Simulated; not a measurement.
## ThSb, one cell by several methods

```
CELL_PARAMETERS angstrom
0.00000 3.15900 3.15900
3.15900 0.00000 3.15900
3.15900 3.15900 0.00000
ATOMIC_POSITIONS crystal
Th 0.01828 0.01828 0.01828
Sb 0.50000 0.50000 0.50000
```

Atoms are numbered in the order listed.

The cell is COD entry 9008745, as deposited and not checked against the literature; nothing was relaxed. The listed cell was then made from it by scaling, straining or moving an atom.

Spin–orbit coupling is left out, though it moves levels of the heavy atoms by tenths of an eV or more.

Methods: DFT, PBE, PAW with the program's default frozen-core files, scalar-relativistic; DFT, PBE, all-electron PAW with datasets made for the crystal, scalar-relativistic; DFT, PBE, all-electron LAPW, scalar-relativistic.

For PAW: a Γ-centred 9×9×9 k mesh, Fermi–Dirac smearing of 0.05 eV, cutoff 420 eV, no spin polarisation. The crystal-made all-electron datasets (AE datasets) take a cutoff of 280 eV at this cell. LAPW targets a basis error of 0.5 meV/atom. The runs share mesh, smearing and spin set-up. Plane-wave (PAW) pressures include the program's estimate of the Pulay term.

Stress and pressure are positive in compression.

The change that made this cell: atom 1 (Th) moved by (0.1155, 0.1155, 0.1155) Å.

No spin–orbit coupling: at heavy atoms the gradients can be off by tens of per cent for that reason.

In a metal, gradients converge slowly with the k mesh: the values move by tens of per cent from one mesh to another, at times in sign, so only the comparison on one mesh counts.

| quantity | PAW | AE datasets | LAPW |
| --- | --- | --- | --- |
| pressure (GPa) | 3.15 | 3.19 | 3.19 |
| stress yz (GPa) | -0.38 | -0.38 | -0.38 |
| stress xz (GPa) | -0.38 | -0.38 | -0.38 |
| stress xy (GPa) | -0.38 | -0.38 | -0.38 |
| force on Th1, x (eV/Å) | -0.871 | -0.871 | -0.871 |
| force on Sb2, x (eV/Å) | 0.871 | 0.871 | 0.871 |
| field gradient Vzz at Th1 (10²¹ V/m²) | 1.29 | 1.29 | – |
| field gradient Vzz at Sb2 (10²¹ V/m²) | 1.33 | 1.33 | – |

Cost: 3 timed runs behind this (inputs of 2 atoms) took 7.9 to 31 s of wall time each, on one thread (processor not recorded). The program was a development build.
